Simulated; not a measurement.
Crystal: Nb3In.

```
CELL_PARAMETERS angstrom
1.73763 -2.32510 0.00000
1.73763 2.32510 0.00000
0.00000 0.00000 9.45286
ATOMIC_POSITIONS crystal
In 0.00000 0.00000 0.00000
Nb 0.50000 0.50000 0.25668
Nb 0.00000 0.00000 0.50000
Nb 0.50000 0.50000 0.74332
```

The cell comes from a database or a generator and needn't be the stable form of this composition.

Program: an electronic-structure code. Alike in all runs: task band structure; potentials or basis all-electron LAPW, scalar-relativistic; no spin polarisation; cell as given; k mesh 10 × 10 × 3; smearing fermi-dirac 0.05 eV; basis error allowed 0.002 eV/atom.

**Question.** Order these runs on this cell by their pressure, lowest first.
A. level r2SCAN; cutoff (eV) 219
B. level PBEsol; cutoff (eV) 219
C. level LDA; cutoff (eV) 220

**Answer.** C (-9.2 GPa), B (-5.7 GPa), A (-1.6 GPa).

Run times: 3 timed runs behind this (inputs of 4 atoms) took 68 to 95 s of wall time each, on 2 threads of AMD EPYC 7R43 (Zen 3). The hosts were shared, so the times are rough. The program was a development build.
